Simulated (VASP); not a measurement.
# NaI: X-ray absorption at a core edge

NaI, Fm-3m (no. 225), 54 atoms in the cell. PBE, X-ray absorption, supercell core hole; PAW potentials Na_sv_GW, I_GW (PBE set).

Element with the hole: Na; Shell: 1s; Electrons taken from the shell: 1; Excited electron: added to the valence; Approximation: final; Cell repeated: 3 × 3 × 3; k-point spacing (1/Å): 0.2.

## Input

INCAR:
```
SYSTEM = NaI
  GGA = PE
  PREC = Normal
  ENCUT = 450
  EDIFF = 1E-5
  LREAL = Auto
  LASPH = .True.
  ALGO = Normal
  NELM = 120
  LWAVE = .False.
  LCHARG = .False.
  ISMEAR = 0
  SIGMA = 0.1
  ICORELEVEL = 2
  CLNT = 1
  CLN = 1
  CLL = 0
  CLZ = 1
  CH_LSPEC = .True.
  CH_SIGMA = 0.3
  CH_NEDOS = 2000
  CH_AMPLIFICATION = 540.0
  NBANDS = 872
```

KPOINTS:
```
Automatic mesh
0
Gamma
  3 3 3
  0 0 0
```

POSCAR:
```
NaI
1.0
    0.0000000000      9.7092000000      9.7092000000
    9.7092000000      0.0000000000      9.7092000000
    9.7092000000      9.7092000000      0.0000000000
Na Na I
1 26 27
Direct
    0.0000000000      0.0000000000      0.0000000000
    0.0000000000      0.0000000000      0.3333333333
    0.0000000000      0.0000000000      0.6666666667
    0.0000000000      0.3333333333      0.0000000000
    0.0000000000      0.3333333333      0.3333333333
    0.0000000000      0.3333333333      0.6666666667
    0.0000000000      0.6666666667      0.0000000000
    0.0000000000      0.6666666667      0.3333333333
    0.0000000000      0.6666666667      0.6666666667
    0.3333333333      0.0000000000      0.0000000000
    0.3333333333      0.0000000000      0.3333333333
    0.3333333333      0.0000000000      0.6666666667
    0.3333333333      0.3333333333      0.0000000000
    0.3333333333      0.3333333333      0.3333333333
    0.3333333333      0.3333333333      0.6666666667
    0.3333333333      0.6666666667      0.0000000000
    0.3333333333      0.6666666667      0.3333333333
    0.3333333333      0.6666666667      0.6666666667
    0.6666666667      0.0000000000      0.0000000000
    0.6666666667      0.0000000000      0.3333333333
    0.6666666667      0.0000000000      0.6666666667
    0.6666666667      0.3333333333      0.0000000000
    0.6666666667      0.3333333333      0.3333333333
    0.6666666667      0.3333333333      0.6666666667
    0.6666666667      0.6666666667      0.0000000000
    0.6666666667      0.6666666667      0.3333333333
    0.6666666667      0.6666666667      0.6666666667
    0.1666666667      0.1666666667      0.1666666667
    0.1666666667      0.1666666667      0.5000000000
    0.1666666667      0.1666666667      0.8333333333
    0.1666666667      0.5000000000      0.1666666667
    0.1666666667      0.5000000000      0.5000000000
    0.1666666667      0.5000000000      0.8333333333
    0.1666666667      0.8333333333      0.1666666667
    0.1666666667      0.8333333333      0.5000000000
    0.1666666667      0.8333333333      0.8333333333
    0.5000000000      0.1666666667      0.1666666667
    0.5000000000      0.1666666667      0.5000000000
    0.5000000000      0.1666666667      0.8333333333
    0.5000000000      0.5000000000      0.1666666667
    0.5000000000      0.5000000000      0.5000000000
    0.5000000000      0.5000000000      0.8333333333
    0.5000000000      0.8333333333      0.1666666667
    0.5000000000      0.8333333333      0.5000000000
    0.5000000000      0.8333333333      0.8333333333
    0.8333333333      0.1666666667      0.1666666667
    0.8333333333      0.1666666667      0.5000000000
    0.8333333333      0.1666666667      0.8333333333
    0.8333333333      0.5000000000      0.1666666667
    0.8333333333      0.5000000000      0.5000000000
    0.8333333333      0.5000000000      0.8333333333
    0.8333333333      0.8333333333      0.1666666667
    0.8333333333      0.8333333333      0.5000000000
    0.8333333333      0.8333333333      0.8333333333
```

Commands:
```
cat potpaw_PBE.64/Na_sv_GW/POTCAR potpaw_PBE.64/Na_sv_GW/POTCAR potpaw_PBE.64/I_GW/POTCAR > POTCAR
mpirun -np 4 vasp_std > vasp.out
```

## Result

- Onset on the program's own scale (eV): 1041.8
- Main peak above the onset (eV): 2.1

Peaks of the broadened spectrum:

| Above the onset (eV) | Height relative to the largest peak |
|---|---|
| 2.1 | 1.00 |
| 5.9 | 0.51 |
| 8.4 | 0.49 |
| 10.5 | 0.43 |
| 12.5 | 0.38 |
| 15.8 | 0.82 |
| 17.4 | 0.77 |

Spectrum, largest value 1:

| Energy from the onset (eV) | Intensity |
|---|---|
| -3 | 0.00 |
| -2 | 0.00 |
| -1 | 0.05 |
| 0 | 0.48 |
| 1 | 0.89 |
| 2 | 1.00 |
| 3 | 0.78 |
| 4 | 0.43 |
| 5 | 0.42 |
| 6 | 0.51 |
| 7 | 0.46 |
| 8 | 0.48 |
| 9 | 0.45 |
| 10 | 0.41 |
| 11 | 0.41 |
| 12 | 0.37 |
| 13 | 0.36 |
| 14 | 0.34 |
| 15 | 0.67 |
| 16 | 0.81 |
| 17 | 0.75 |
| 18 | 0.71 |
| 19 | 0.55 |
| 20 | 0.51 |

The onset is where the spectrum, broadened by 0.6 eV, first reaches half the height of its first peak; its absolute energy rests on the level of a frozen core, so only differences between like runs count.

VASP 6.6.1 took 1250 s on 4 cores (Intel Xeon 6975P-C (Granite Rapids)), a shared host.
